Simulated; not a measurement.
SiTe2, 3 atoms in the cell. The typed cell holds 3 atoms: a = 3.800 Å, b = 3.800 Å, c = 7.079 Å, α = 90.00°, β = 90.00°, γ = 120.00°. The cell comes from a database or a generator and needn't be the stable form of this composition. The cell isn't the ideal one: atoms moved at random, drawn with an rms of 0.05 Å.

- Program: an electronic-structure code
- Task: single point
- Functional: PBEsol
- Potentials or basis: all-electron LAPW, scalar-relativistic
- Cutoff: 208 eV (chosen from the basis error)
- Basis error allowed: 0.001 eV/atom
- k mesh: 8 × 8 × 4
- Occupations: fermi-dirac, width 0.05 eV
- Spin: no spin polarisation

Potentials or basis: all-electron LAPW, scalar-relativistic.

Run with:

```console
$ dft run input.yaml --threads 2 --pin off --max-ram 8192MiB --backend cpu --events-out ev --progress --plain --runs-dir out
```

Hardware: 2 threads of Arm Neoverse V2, with other jobs on the host.

Problem. Estimate the wall time of this run.

Solution. It took 47 s on 2 threads of Arm Neoverse V2, with other jobs on the host, peak memory 0.65 GiB. Counts: scf iterations 7, plane waves 647, k points 132, bands 36.
